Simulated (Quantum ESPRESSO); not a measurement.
Crystal: TiAu.

```
Au Ti
1.0
     3.25400    0.00000    0.00000
     0.00000    3.25400    0.00000
     0.00000    0.00000    3.25400
Au Ti
1 1
Direct
  0.00000 0.00000 0.00000
  0.50000 0.50000 0.50000
```

Measurements of this composition are mostly on another form, of space group No. 51.

| Item | Value |
| --- | --- |
| Program | Quantum ESPRESSO 7.5 |
| Task | relaxation of cell and atoms |
| Functional | PBEsol |
| Dispersion | rVV10 |
| Potentials or basis | GBRV 1.5 PBEsol |
| Cutoff | 612 eV |
| Density cutoff | 4898 eV |
| k mesh | 8 × 8 × 8 |
| Occupations | fermi-dirac, width 0.05 eV |
| Spin | no spin polarisation |

At the start: pressure -9.3 GPa; volume 17.23 Å³/atom.

**Question.** Where does the relaxation end?

**Answer.** Over 15 steps the energy falls by 31.6 meV/atom and the volume is 16.21 Å³/atom (-5.9 %); space group Pm-3m (No. 221, to 0.05 Å).

The path:
```
step  energy change (eV)  largest force (eV/Å)  pressure (GPa)  volume (Å³)
   1              0.0000                0.0000           -9.34        34.46
   2             -0.0266                0.0000           -7.31        33.94
   3             -0.0564                0.0000           -3.36        33.05
   4             -0.0607                0.0000            2.10        32.01
   5             -0.0610                0.0000            1.95        32.03
   6             -0.0616                0.0000            1.69        32.08
   7             -0.0622                0.0000            1.29        32.15
   8             -0.0628                0.0000            0.81        32.24
   9             -0.0631                0.0000            0.30        32.33
  10             -0.0632                0.0000           -0.23        32.43
  11             -0.0632                0.0000           -0.23        32.43
  12             -0.0632                0.0000           -0.22        32.43
  13             -0.0632                0.0000           -0.21        32.43
  14             -0.0632                0.0000           -0.20        32.42
  15             -0.0632                0.0000           -0.18        32.42
```

Final structure:
```yaml
crystal:
  lattice:
    - [3.18866, 0.00000, 0.00000]
    - [0.00000, 3.18866, 0.00000]
    - [0.00000, 0.00000, 3.18866]
  atoms:
    - { symbol: Au, position: [0.00000, 0.00000, 0.00000] }
    - { symbol: Ti, position: [0.50000, 0.50000, 0.50000] }
```

Caveat: rVV10's parameter b was fitted to another functional; pairwise dispersion overbinds metals, which lowers pressure and volume.

Run time: the Quantum ESPRESSO run behind this (2 atoms in its input) took 9.2 min on 2 MPI ranks of Intel Xeon at 2.5 GHz (Skylake/Cascade Lake). The host was shared with other jobs.
